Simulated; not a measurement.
input.yaml

```yaml
crystal:
  lattice:
    - [2.2546788952, 1.3017394671, 6.5169249]
    - [-2.2546788952, 1.3017394671, 6.5169249]
    - [0.0, -2.6034789342, 6.5169249]
  atoms:
    - { symbol: Cs, position: [0.2495505799, 0.2495505799, 0.2495505799] }
    - { symbol: Cs, position: [0.7504494201, 0.7504494201, 0.7504494201] }
    - { symbol: O, position: [0.0, 0.0, 0.0] }
basis:
  ecutwfc: 420
kpoints:
  mp_grid: { grid: [9, 9, 9] }
hamiltonian:
  xc: pbe
scf:
  occupations: { method: gaussian, width: 0.02 }
output:
  forces: true
  stress: true
  eigenvalues: true
```

It can be run as
```bash
dft run input.yaml --threads 1 --pin off --backend cpu --events-out ev --progress --plain --runs-dir out  # memory cap (--max-ram) not shown
```

The calculation used DFT PBE, scalar-relativistic, plane waves, PAW.

Part of what the program printed, abridged:

```
Pseudopotentials: kind: paw
Pseudopotential: Cs, paw, valence charge 9, recommended cutoff 420 eV (normal)
Pseudopotential: O, paw, valence charge 6, recommended cutoff 420 eV (normal)
Functional definition: PBE
Crystal: 3 atoms, lattice volume = 114.763 Å³
Basis set: ecut = 420 eV, 2259 PW (Γ), FFT grids on a1−a3, a2−a3, a3, exchange–correlation on 64×64×96 points (8 copies of the dense FFT grid, shifted against one another)
Bands: 16, of which v1, the nominal top of the filled ones, is band 12 counted from 1 (11 counted from 0)
Symmetry: 12 space group operations
Space group: R-3m (ITA 166), of the structure as read, at distance tolerance 4.9e-5 Å
k-points: 85 of 729
Initial density: superposition of atomic densities (neutral atoms: chi_scale 0, normalization atom), corrected by the library's trained network
Initial wavefunctions: pseudopotential atomic-orbital guess
Functional: x = pbe(κ = 0.804, μ = 0.21951497), c = pbe(β = 0.06672455)
SCF iter   1: F=—  HF=-11909.170580 eV  |F-HF|=—  |Δ(HF+E_count)|=         —  Δρ=1.51e-3  dr2=3.74e-3  ethr=1.77e-3  ⟨swp⟩=9.0  Hψ=8760  notcnv=0
SCF iter   2: F=—  HF=-11909.171197 eV  |F-HF|=—  |Δ(HF+E_count)|=   6.17e-4  Δρ=1.76e-3  dr2=3.12e-3  ethr=1.56e-5  ⟨swp⟩=2.0  Hψ=3230  notcnv=0
SCF iter   3: F=—  HF=-11909.170845 eV  |F-HF|=—  |Δ(HF+E_count)|=   3.52e-4  Δρ=4.28e-4  dr2=3.97e-4  ethr=1.30e-5  ⟨swp⟩=2.0  Hψ=1914  notcnv=0
SCF iter   4: F=—  HF=-11909.171134 eV  |F-HF|=—  |Δ(HF+E_count)|=   2.89e-4  Δρ=1.68e-4  dr2=3.96e-5  ethr=1.66e-6  ⟨swp⟩=2.0  Hψ=2429  notcnv=0
SCF iter   5: F=—  HF=-11909.171198 eV  |F-HF|=—  |Δ(HF+E_count)|=   6.40e-5  Δρ=9.66e-5  dr2=3.51e-5  ethr=1.65e-7  ⟨swp⟩=2.0  Hψ=2162  notcnv=0
SCF iter   6: F=—  HF=-11909.171196 eV  |F-HF|=—  |Δ(HF+E_count)|=   1.59e-6  Δρ=3.03e-5  dr2=4.61e-6  ethr=1.46e-7  ⟨swp⟩=2.3  Hψ=2099  notcnv=0
SCF iter   7: F=—  HF=-11909.171195 eV  |F-HF|=—  |Δ(HF+E_count)|=   8.25e-7  Δρ=8.49e-6  dr2=3.95e-7  ethr=1.92e-8  ⟨swp⟩=2.3  Hψ=2165  notcnv=0
SCF iter   8: F=-11909.171195 eV  HF=-11909.171195 eV  |F-HF|=2.19e-8  |Δ(HF+E_count)|=   8.42e-8  Δρ=2.27e-6  dr2=2.77e-8  ethr=4.17e-10  ⟨swp⟩=5.0  Hψ=6239  notcnv=0
SCF 1 converged in 8 iterations: F = -11909.171195 eV  dr2 = 2.77e-8
SCF converged after 8 iterations
Free energy (F): -11909.171195 eV
Harris-Foulkes:  -11909.171195 eV  (|F-HF|=2.19e-8)
Internal energy: -11909.171195 eV  (E = F + TS)
E sigma→0 (E₀):  -11909.171195 eV
Fermi energy:    5.505736 eV
--- Per-component energies (eV) ---
  E_band       = -97.688910
  E_kinetic    = 456.614492
  E_local      = -971.617945  (includes V_loc(G=0)·N_el)
  E_nonlocal   = 108.364940
  E_hartree    = 366.329229
  E_xc         = -423.055772
  E_vxc        = -347.924904  (∫ρ·V_xc dr)
  E_paw        = -10290.380280  (= ΣΔE_a)
  E_vpaw       = -75.782863  (= ΣTr[D̂ρ^β])
  E_aug_tail   = 0.002328  (compensation charges beyond the density's cutoff)
  E_ewald      = -1155.428187
  E_smearing   =  0.000000  (= −TS)
--- Forces (eV/Å), atoms counted from 1 ---
  atom   1  Cs     0.00000000     0.00000000     0.85067087
  atom   2  Cs     0.00000000     0.00000000    -0.85067087
  atom   3  O      0.00000000     0.00000000     0.00000000
--- Stress (GPa, compression-positive) ---
       -2.157360       0.000000       0.000000
        0.000000      -2.157360       0.000000
        0.000000       0.000000      -2.652444
  P = ⅓ Tr σ = -2.3224 GPa (-23.224 kbar)
--- Band table (eV; the first three rows and the last of 85) ---
  k-point 0: bands = ["-16.7985", "-16.5985", "-9.2193", "-4.0820", "-3.3492", "-3.3492", "-3.1359", "-3.1359", "-3.0013", "4.5410", "4.9174", "4.9174", "5.8861", "8.3086", "9.4282", "9.4282"]
  k-point 1: bands = ["-16.7859", "-16.5982", "-9.2235", "-4.0718", "-3.4233", "-3.3614", "-3.1815", "-3.1604", "-3.0301", "4.6217", "4.8245", "4.9418", "6.2317", "8.3676", "9.2208", "9.4968"]
  k-point 2: bands = ["-16.7519", "-16.5992", "-9.2353", "-4.0274", "-3.5966", "-3.3895", "-3.3001", "-3.2239", "-3.1232", "4.7353", "4.8588", "4.9986", "6.8209", "8.6017", "8.7776", "9.3255"]
  k-point 84: bands = ["-16.7060", "-16.6813", "-9.2206", "-3.7965", "-3.4381", "-3.3285", "-3.3270", "-3.1991", "-3.1968", "4.5424", "4.9487", "4.9628", "7.1479", "7.9621", "9.1455", "9.3687"]
```

The run converged.

The PBE single point behind this (3 atoms in its input) took 9.3 s of wall time on one thread (processor not recorded). The program was a development build.
